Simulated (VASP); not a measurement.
Runs of VASP 6.6.1 on YSi2. It takes space group P6/mmm (No. 191, hexagonal). The conventional cell has a = 4.075 Å, b = 4.075 Å, c = 3.990 Å, α = 90.00°, β = 90.00°, γ = 120.00°. Y (site symmetry 6/mmm) is surrounded by 12 Si at 3.08 Å. Si (site symmetry -6m2) is surrounded by 3 Si at 2.35 Å. The cell comes from a database or a generator and needn't be the stable form of this composition.

```tsv
task	level	potentials or basis	cell	k mesh	cutoff (eV)	mesh quality	gap on the mesh (eV)	pressure (GPa)	relaxed volume (Å³/atom)
relaxation of cell and atoms	PBEsol	VASP PAW PBE potentials, release 64 (Y_sv, Si)	relaxed	6 × 6 × 4	600	coarse	none	0.0	18.61
relaxation of cell and atoms	PBEsol	VASP PAW PBE potentials, release 64 (Y_sv, Si)	relaxed	12 × 12 × 10	580	not flagged	none	0.0	18.58
relaxation of cell and atoms	PBE+D3(BJ)	VASP PAW PBE potentials, release 64 (Y_sv, Si)	relaxed	12 × 12 × 10	600	not flagged	none	0.0	(b)
single point	PBEsol	VASP PAW PBE potentials, release 64 (Y_sv, Si)	as given	12 × 12 × 10	520	not flagged	none	-2.2	-
relaxation of cell and atoms	PBEsol	VASP PAW PBE potentials, release 64 (Y_sv, Si)	relaxed	12 × 12 × 10	600	not flagged	none	0.0	18.58
relaxation of cell and atoms	PBE	VASP PAW PBE potentials, release 64 (Y_sv, Si)	relaxed	12 × 12 × 10	600	not flagged	none	0.0	19.21
relaxation of cell and atoms	PBEsol	VASP PAW PBE potentials, release 64 (Y_sv, Si)	relaxed	12 × 12 × 10	300	not flagged	none	0.0	(a)
relaxation of cell and atoms	LDA	VASP PAW LDA potentials, release 64 (Y_sv, Si)	relaxed	12 × 12 × 10	600	not flagged	none	0.0	18.14
```

Alike in all rows: no spin polarisation; smearing gaussian 0.1 eV.

Question: Fill in the values left out.

Answer: (a) 18.55; (b) 18.42.

Caveats: some runs use coarse meshes; the PAW data sets were made with another functional, which shifts forces and pressure a little (some runs); pairwise dispersion overbinds metals, which lowers pressure and volume (some runs); the cutoff is under 1.25 times the usual one of these potentials, so pressure, stress and relaxed cells hold a basis-set (Pulay) error (some runs).

A k mesh can miss the band edges, and the runs leave out spin-orbit coupling on Y.

A gap of «none» marks a metal or a gap under the smearing width.

Wall times with 3 atoms in the input: PBEsol single point, 34 s; PBEsol cell relaxation (4 runs), 38 s to 2.5 min each; PBE cell relaxation, 2.3 min; LDA cell relaxation, 2.3 min; PBE+D3(BJ) cell relaxation, 2.4 min. They ran on one MPI rank of Intel Xeon 6975P-C (Granite Rapids). Launch command: `mpirun -np 1 vasp_std > vasp.out`. This isn't a like-for-like benchmark. The hosts were shared with other jobs.
